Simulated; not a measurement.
## Ti3In: the effect of functional

Crystal: Ti3In.

```
CELL_PARAMETERS angstrom
0.00000 3.32106 3.32106
3.32106 0.00000 3.32106
3.32106 3.32106 0.00000
ATOMIC_POSITIONS crystal
In 0.50000 0.50000 0.50000
Ti 0.25000 0.25000 0.25000
Ti 0.00000 0.00000 0.00000
Ti 0.75000 0.75000 0.75000
```

The cell comes from a database or a generator and needn't be the stable form of this composition.

Alike in all runs:

* Program: an electronic-structure code
* Task: band structure
* Potentials or basis: all-electron LAPW, scalar-relativistic
* Cutoff: 213 eV (chosen from the basis error)
* Basis error allowed: 0.002 eV/atom
* k mesh: 7 × 7 × 7
* Occupations: fermi-dirac, width 0.05 eV
* Spin: no spin polarisation

```tsv
functional	pressure (GPa)
PBEsol	?
LDA	-9.1
r2SCAN	-2.2
```

**Question.** What does the run with functional PBEsol give?

**Answer.** Pressure -5.3 GPa.

Timing: 3 timed runs behind this (inputs of 4 atoms) needed 22 to 27 s of wall time each, on 2 threads of Arm Neoverse N1. The hosts were shared, and the program was a development build.
